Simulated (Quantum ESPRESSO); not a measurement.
**TiNCl under changes of volume**

One of the cells (16.681 Å³/atom); the others are scaled copies at fixed shape and fractional positions:

```
Ti Cl N
1.0
     3.25800    0.00000    0.00000
     0.00000    3.93700    0.00000
     0.00000    0.00000    7.80300
Ti Cl N
2 2 2
Direct
  0.50000 0.00000 0.90000
  0.00000 0.50000 0.10000
  0.00000 0.00000 0.67000
  0.50000 0.50000 0.33000
  0.00000 0.00000 0.05000
  0.50000 0.50000 0.95000
```

- Program: Quantum ESPRESSO 7.5
- Functional: LDA
- Potentials or basis: GBRV 1.5 LDA
- Cutoff: 612 eV
- Density cutoff: 4898 eV
- k mesh: 8 × 7 × 4
- Occupations: fermi-dirac, width 0.05 eV
- Spin: no spin polarisation

```tsv
volume (Å³/atom)	energy over the lowest point (meV/atom)	pressure (GPa)	gap on the mesh (eV)
15.680	3.91	3.4	0.49
16.014	0.00	0.3	0.50
16.348	2.17	-2.5	0.52
16.681	?	?	?
17.015	22.41	-7.2	0.54
17.348	39.41	-9.2	0.55
17.682	60.37	-11.0	0.55
```

Problem. What does the run at 16.681 Å³/atom give?

Solution. Energy over the lowest point 9.83 meV/atom; pressure -5.0 GPa; gap on the mesh 0.53 eV.

Worked out: A Birch-Murnaghan fit of order 3 (a polynomial in V^(-2/3)) to the other rows has its minimum at 16.06 Å³/atom with B0 = V·E''(V) = 139 GPa and B' = 4.2 at fixed shape and positions, which overstates the stiffness. It gives 9.83 meV/atom at 16.681 Å³/atom, against the run's 9.83, and -dE/dV = -4.9 GPa, against -5.0. A straight line through the other rows of the gap, of slope 0.537 eV per unit of ln V (its deformation potential), gives 0.53 eV, against the run's 0.53.

Energies are extrapolated to zero smearing.

Caveats: an odd mesh through Γ misses points on the zone boundary, where band edges often lie.

Run times: 7 timed runs behind this (LDA single point; inputs of 6 atoms) needed 99 s to 2.1 min of wall time each (median 1.7 min), on 2 MPI ranks of Intel Xeon Platinum 8259CL (Skylake/Cascade Lake). Launch command: `OMP_NUM_THREADS=1 mpirun -n 2 pw.x -nk 2 -in pw.in > pw.out`. The hosts were shared with other jobs, which can slow a run.
